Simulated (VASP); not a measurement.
# AlFe3 (Fm-3m) in VASP: notebook

The runs below take AlFe3 through single point, with PBE.

Everything below comes from runs of VASP 6.6.1. Logs are shortened: lines on timing, memory, paths and dates and some standing lists are left out, and cuts for length are marked.

**1. The crystal as given**

The structure is cubic, space group Fm-3m (No. 225). Conventional cell: a = 5.774 Å, b = 5.774 Å, c = 5.774 Å, α = 90.00°, β = 90.00°, γ = 90.00°. Al (site symmetry m-3m) has 8 Fe at 2.50 Å as nearest neighbours. Fe (site symmetry m-3m) is surrounded by 8 Fe at 2.50 Å. Around Fe (site symmetry -43m) lie 4 Al at 2.50 Å and 4 Fe at 2.50 Å.

The cell comes from a database or a generator and needn't be the stable form of this composition.

**2. Single point, PBE, collinear spin, typed start**

Input file INCAR:

```
ALGO     = Fast           # electronic algorithm
EDIFF    = 1E-6           # SCF threshold, eV
ENCUT    = 520            # plane-wave cutoff, eV
GGA      = PE             # functional
ISIF     = 2              # what is computed and relaxed
ISMEAR   = -1             # smearing method
ISPIN    = 2              # spin polarisation
LASPH    = T              # aspherical terms in the spheres
LCHARG   = T              # write CHGCAR
LELF     = T              # ELF
LMAXMIX  = 4              # l up to which the mixer works
LORBIT   = 11             # projections on sites
LREAL    = F              # projectors in reciprocal space
LVHAR    = T            
LWAVE    = F              # write WAVECAR
MAGMOM   = 0 3 3 3        # initial moments
NBANDS   = 26             # bands
NELM     = 150            # most SCF steps
PREC     = Accurate       # precision mode
SIGMA    = 0.05           # smearing width, eV
```

Input file KPOINTS:

```
k-points
0
Gamma
  9 9 9
```

Input file POSCAR:

```
AlFe3
1.0
    0.0000000000      2.8871421494      2.8871421494
    2.8871421494      0.0000000000      2.8871421494
    2.8871421494      2.8871421494      0.0000000000
Al Fe
1 3
Direct
    0.0000000000      0.0000000000      0.0000000000
    0.5000000000      0.5000000000      0.5000000000
    0.2500000000      0.2500000000      0.2500000000
    0.7500000000      0.7500000000      0.7500000000
```

Potentials or basis: VASP PAW PBE potentials, release 64 (Al, Fe).

On the command line:

```
$ cat potpaw_PBE.64/Al/POTCAR potpaw_PBE.64/Fe/POTCAR > POTCAR
$ mpirun -np 1 vasp_std > vasp.out
```

OUTCAR:

```text
EDIFF = 1E-6
   ENCUT = 520
   GGA = PE
   ISIF = 2
   ISMEAR = -1
   ISPIN = 2
   LASPH = T
   LORBIT = 11
   LREAL = F
   NELM = 150
   PREC = Accurate

 ion  position               nearest neighbor table
   1  0.000  0.000  0.000-   3 2.50   4 2.50   4 2.50   4 2.50   4 2.50   3 2.50   3 2.50   3 2.50
                             2 2.89   2 2.89   2 2.89   2 2.89   2 2.89   2 2.89
   2  0.500  0.500  0.500-   3 2.50   4 2.50   3 2.50   3 2.50   3 2.50   4 2.50   4 2.50   4 2.50
                             1 2.89   1 2.89   1 2.89   1 2.89   1 2.89   1 2.89
   3  0.250  0.250  0.250-   1 2.50   2 2.50   1 2.50   1 2.50   1 2.50   2 2.50   2 2.50   2 2.50
                             4 2.89   4 2.89   4 2.89   4 2.89   4 2.89   4 2.89
   4  0.750  0.750  0.750-   1 2.50   2 2.50   2 2.50   2 2.50   2 2.50   1 2.50   1 2.50   1 2.50
                             3 2.89   3 2.89   3 2.89   3 2.89   3 2.89   3 2.89

  LATTYP: Found a face centered cubic cell.
 ALAT       =     5.7742842988

  Lattice vectors:

 A1 = (   0.0000000000,   2.8871421494,   2.8871421494)
 A2 = (   2.8871421494,   0.0000000000,   2.8871421494)
 A3 = (   2.8871421494,   2.8871421494,   0.0000000000)

Analysis of symmetry for initial positions (statically):
=====================================================================
 Subroutine PRICEL returns:
 Original cell was already a primitive cell.

 Routine SETGRP: Setting up the symmetry group for a
 face centered cubic supercell.

 Subroutine GETGRP returns: Found 48 space group operations
 (whereof 48 operations were pure point group operations)
 out of a pool of 48 trial point group operations.

The static configuration has the point symmetry O_h .

Analysis of symmetry for dynamics (positions and initial velocities):
=====================================================================
 Subroutine PRICEL returns:
 Original cell was already a primitive cell.

 Routine SETGRP: Setting up the symmetry group for a
 face centered cubic supercell.

 Subroutine GETGRP returns: Found 48 space group operations
 (whereof 48 operations were pure point group operations)
 out of a pool of 48 trial point group operations.

The dynamic configuration has the point symmetry O_h .

Analysis of structural, dynamic, and magnetic symmetry:
=====================================================================
 Subroutine PRICEL returns:
 Original cell was already a primitive cell.

 Routine SETGRP: Setting up the symmetry group for a
 face centered cubic supercell.

 Subroutine GETGRP returns: Found 48 space group operations
 (whereof 48 operations were pure point group operations)
 out of a pool of 48 trial point group operations.

The overall configuration has the point symmetry O_h .

 Subroutine INISYM returns: Found 48 space group operations
 (whereof 48 operations are pure point group operations),
 and found     1 'primitive' translations

----------------------------------------------------------------------------------------

                                     Primitive cell

  volume of cell :      48.1321

  direct lattice vectors                    reciprocal lattice vectors
     0.000000000  2.887142149  2.887142149    -0.173181636  0.173181636  0.173181636
     2.887142149  0.000000000  2.887142149     0.173181636 -0.173181636  0.173181636
     2.887142149  2.887142149  0.000000000     0.173181636  0.173181636 -0.173181636

  length of vectors
     4.083035584  4.083035584  4.083035584     0.299959392  0.299959392  0.299959392

  position of ions in fractional coordinates (direct lattice)
     0.000000000  0.000000000  0.000000000
     0.500000000  0.500000000  0.500000000
     0.250000000  0.250000000  0.250000000
     0.750000000  0.750000000  0.750000000

  ion indices of the primitive-cell ions
   primitive index   ion index
                 1           1
                 2           2
                 3           3
                 4           4

[... 21 lines left out ...]
 Subroutine IBZKPT returns following result:
 ===========================================

 Found     35 irreducible k-points:

 Following reciprocal coordinates:
            Coordinates               Weight
  0.000000  0.000000  0.000000      1.000000
  0.111111  0.000000  0.000000      8.000000
  0.222222  0.000000  0.000000      8.000000
  0.333333  0.000000  0.000000      8.000000
  0.444444  0.000000  0.000000      8.000000
  0.111111  0.111111  0.000000      6.000000
[... 16 lines left out ...]
 -0.333333  0.333333  0.000000     12.000000
  0.444444  0.444444  0.000000      6.000000
 [... further k-points ...]
   k-points           NKPTS =     35   k-points in BZ     NKDIM =     35   number of bands    NBANDS=     26
   number of dos      NEDOS =    301   number of ions     NIONS =      4
   total plane-waves  NPLWV =  27000
   dimension x,y,z NGX =    30 NGY =   30 NGZ =   30
   dimension x,y,z NGXF=    60 NGYF=   60 NGZF=   60
   ions per type =               1   3
   NGX,Y,Z   is equivalent  to a cutoff of  12.21, 12.21, 12.21 a.u.
   NGXF,Y,Z  is equivalent  to a cutoff of  24.43, 24.43, 24.43 a.u.
 SYSTEM =  unknown system
   PREC   = accura    normal or accurate (medium, high low for compatibility)
   ISTART =      0    job   : 0-new  1-cont  2-samecut
   ICHARG =      2    charge: 1-file 2-atom 10-const
   ISPIN  =      2    spin polarized calculation?
   LNONCOLLINEAR =      F non collinear calculations
   LSORBIT =      F    spin-orbit coupling
   LASPH  =      T    aspherical Exc in radial PAW
   ENCUT  =  520.0 eV  38.22 Ry    6.18 a.u.   7.59  7.59  7.59*2*pi/ulx,y,z
   NELM   =    150;   NELMIN=  2; NELMDL= -5     # of ELM steps
   EDIFF  = 0.1E-05   stopping-criterion for ELM
   LREAL  =      F    real-space projection
   EDIFFG = 0.1E-04   stopping-criterion for IOM
   NSW    =      0    number of steps for IOM
   IBRION =     -1    ionic relax: 0-MD 1-quasi-New 2-CG
   NFREE  =      0    steps in history (QN), initial steepest desc. (CG)
   ISIF   =      2    stress and relaxation
   ISYM   =      2    0-nonsym 1-usesym 2-fastsym
   POTIM  = 0.5000    time-step for ionic-motion
   TEBEG  =    0.0;   TEEND  =   0.0 temperature during run
   PSTRESS=    0.0 pullay stress
   NELECT =      27.0000    total number of electrons
   NUPDOWN=      -1.0000    fix difference up-down
   EMIN   =  10.00;   EMAX   =-10.00  energy-range for DOS
   EFERMI =   0.00;   METHOD = LEGACY
   ISMEAR =    -1;   SIGMA  =   0.05  broadening in eV -4-tet -1-fermi 0-gaus
   EFERMI_NEDOS =   21; number of points for ismear=-14 and -15
   IALGO  =     68    algorithm
   IMIX   =      4    mixing-type and parameters
     AMIX     =   0.40;   BMIX     =  1.00
     AMIX_MAG =   1.60;   BMIX_MAG =  1.00
  volume/ion in A,a.u.               =      12.03        81.20
  Fermi-wavevector in a.u.,A,eV,Ry     =   1.350158  2.551429 24.802422  1.822927
  Thomas-Fermi vector in A             =   2.477686
   LORBIT       =     11    0 simple, 1 ext, 2 COOP (PROOUT), +10 PAW based schemes
   GGA     = PE    functional components
   LHFCALC =     F    Hartree Fock is set to
   AEXX    =    0.0000 exact exchange contribution
   IVDW    =     0    specifies the selected vdW correction
   LEPSILON=     F    determine dielectric tensor
   LRPA    =     F    only Hartree local field effects (RPA)
 spin polarized calculation
 RMM-DIIS sequential band-by-band and
  energy-cutoff  :      520.00
  volume of cell :       48.13
 maximum number of plane-waves:      1317
   NGX = 15   NGY = 15   NGZ = 15

 number of electron      27.0000016 magnetization       6.0811787

 Free energy of the ion-electron system (eV)
  ---------------------------------------------------
  ext. energy  EPLUGINS =         0.00000000
  ---------------------------------------------------
  free energy    TOTEN  =       -29.26337920 eV

  energy without entropy =      -29.23670171  energy(sigma->0) =      -29.25004045

 E-fermi :   6.7442     XC(G=0): -12.4329

 val. band max:        6.7089576408   @ k =   0.4444   0.3333   0.1111
 cond. band min:       6.7479015961   @ k =  -0.3333   0.2222   0.0000
 fundamental gap:      0.0389439552
 Fermi energy:         6.7442246766

 spin component 1

 k-point     1 :       0.0000    0.0000    0.0000
  band No.  band energies     occupation
      1      -2.7196      1.00000
      2       2.7085      1.00000
      3       2.7085      1.00000
      4       3.1646      1.00000
      5       3.1646      1.00000
      6       3.1646      1.00000
[... 661 lines left out ...]
     24      18.8851      0.00000
     25      21.0385      0.00000

 [... further k-points ...]

 spin component 2

 k-point     1 :       0.0000    0.0000    0.0000
  band No.  band energies     occupation
      1      -2.7089      1.00000
      2       4.2646      1.00000
      3       4.2646      1.00000
      4       4.2646      1.00000
      5       4.3593      1.00000
      6       4.3595      1.00000
[... 661 lines left out ...]
     24      19.0844      0.00000
     25      21.1511      0.00000

 [... further k-points ...]

 [bands above 25 left out]

------------------------ aborting loop because EDIFF is reached ----------------------------------------

  FORCE on cell =-STRESS in cart. coord.  units (eV):
  Direction    XX          YY          ZZ          XY          YZ          ZX
  --------------------------------------------------------------------------------------
  -------------------------------------------------------------------------------------
  Total       -0.8604699     -0.8604699     -0.8604699      0.0000000     -0.0000000     -0.0000000
  in kB      -28.6425544    -28.6425544    -28.6425544      0.0000000     -0.0000000     -0.0000000
  external PRESSURE =     -28.6425544 kB  Pullay stress =       0.0000000 kB

 VOLUME and BASIS-vectors are now :
 -----------------------------------------------------------------------------
  energy-cutoff  :      520.00
  volume of cell :       48.13
      direct lattice vectors                 reciprocal lattice vectors
     0.000000000  2.887142149  2.887142149    -0.173181636  0.173181636  0.173181636
     2.887142149  0.000000000  2.887142149     0.173181636 -0.173181636  0.173181636
     2.887142149  2.887142149  0.000000000     0.173181636  0.173181636 -0.173181636

 POSITION                                       TOTAL-FORCE (eV/Angst)
 -----------------------------------------------------------------------------------
      0.00000      0.00000      0.00000         0.000000     -0.000000      0.000000
      2.88714      2.88714      2.88714         0.000000     -0.000000      0.000000
      1.44357      1.44357      1.44357        -0.000000     -0.000000     -0.000000
      4.33071      4.33071      4.33071         0.000000      0.000000      0.000000
 -----------------------------------------------------------------------------------
    total drift:                                0.000000     -0.000000      0.000000

  FREE ENERGIE OF THE ION-ELECTRON SYSTEM (eV)
  ---------------------------------------------------
  free  energy   TOTEN  =       -29.2633792020 eV

  energy  without entropy=      -29.2367017071  energy(sigma->0) =      -29.25004045

 total charge

# of ion       s       p       d       tot
------------------------------------------
    1        0.409   0.426   0.000   0.834
    2        0.466   0.509   6.216   7.192
    3        0.436   0.511   6.316   7.263
    4        0.436   0.511   6.316   7.263
--------------------------------------------------
tot          1.747   1.957  18.848  22.552

 magnetization (x)

# of ion       s       p       d       tot
------------------------------------------
    1       -0.011  -0.050   0.000  -0.061
    2       -0.009  -0.043   2.441   2.388
    3       -0.008  -0.039   1.988   1.941
    4       -0.008  -0.039   1.988   1.941
--------------------------------------------------
tot         -0.037  -0.171   6.416   6.209
```

Run time: 2.2 min. Hardware: 1 thread of Intel Xeon Platinum 8259CL at 2.50GHz (Skylake/Cascade Lake), shared host; peak memory 0.22 GiB.

What came out:

| Quantity | Value |
| --- | --- |
| Free energy | -29.2634 eV |
| Pressure | -2.9 GPa |
| Band gap on the k mesh | none (metal or under the smearing width) |
| Net moment | 6.08 μB per cell |
| Site moments | Al -0.06; Fe +2.39, +1.94 μB |
| Valence electrons inside the program's atomic spheres | Al 0.83; Fe 7.19, 7.26 |

Levels at points of the mesh, in eV from the Fermi level:
Spin up:
| k point | band 14 | band 15 | band 16 | band 17 | band 18 | band 19 |
| --- | --- | --- | --- | --- | --- | --- |
| (0.00, 0.00, 0.00) | -0.95 | -0.62 | -0.62 | 5.55 | 5.55 | 5.55 |
Spin down:
```
           k point  band 7  band 8  band 9  band 10  band 11  band 12  band 13  band 14  band 15  band 16
(0.00, 0.00, 0.00)   -1.17   -1.17   -1.17     0.89     0.89     0.89     1.54     1.54     1.66     1.66
```

**3. Single point, PBE, collinear spin, typed start**

Input file INCAR:

```
PREC     = Accurate       # precision mode
ENCUT    = 520            # plane-wave cutoff, eV
EDIFF    = 1E-6           # SCF threshold, eV
ISMEAR   = -1             # smearing method
SIGMA    = 0.05           # smearing width, eV
LREAL    = False          # projectors in reciprocal space
LASPH    = True           # aspherical terms in the spheres
NELM     = 150            # most SCF steps
ALGO     = Normal         # electronic algorithm
ISIF     = 2              # what is computed and relaxed
LWAVE    = False          # write WAVECAR
LCHARG   = False          # write CHGCAR
ISPIN    = 2              # spin polarisation
MAGMOM   = 0 1.535 1.267 1.268 # initial moments
LORBIT   = 11             # projections on sites
NUPDOWN  = 4.07           # fixed moment
LMAXMIX  = 4              # l up to which the mixer works
GGA      = PE             # functional
NBANDS   = 26             # bands
```

Input file KPOINTS:

```
regular mesh
0
Gamma
  9 9 9
```

POSCAR is that of step 2.

Potentials or basis: VASP PAW PBE potentials, release 64 (Al, Fe).

On the command line:

```
$ cat potpaw_PBE.64/Al/POTCAR potpaw_PBE.64/Fe/POTCAR > POTCAR
$ mpirun -np 1 vasp_std > vasp.out
```

Wall time 2 min (1 thread of Intel Xeon Platinum 8259CL at 2.50GHz (Skylake/Cascade Lake), shared host); peak memory 0.22 GiB.

Results (log left out):

| Property | Result |
| --- | --- |
| Free energy | -29.0189 eV |
| Pressure | -9.3 GPa |
| Net moment | 4.07 μB per cell |
| Site moments | Al -0.04; Fe +2.28, +0.97 μB |
| Valence electrons inside the program's atomic spheres | Al 0.83; Fe 7.15, 7.29 |

Caveat: the total moment is fixed, so each spin has its own Fermi level.
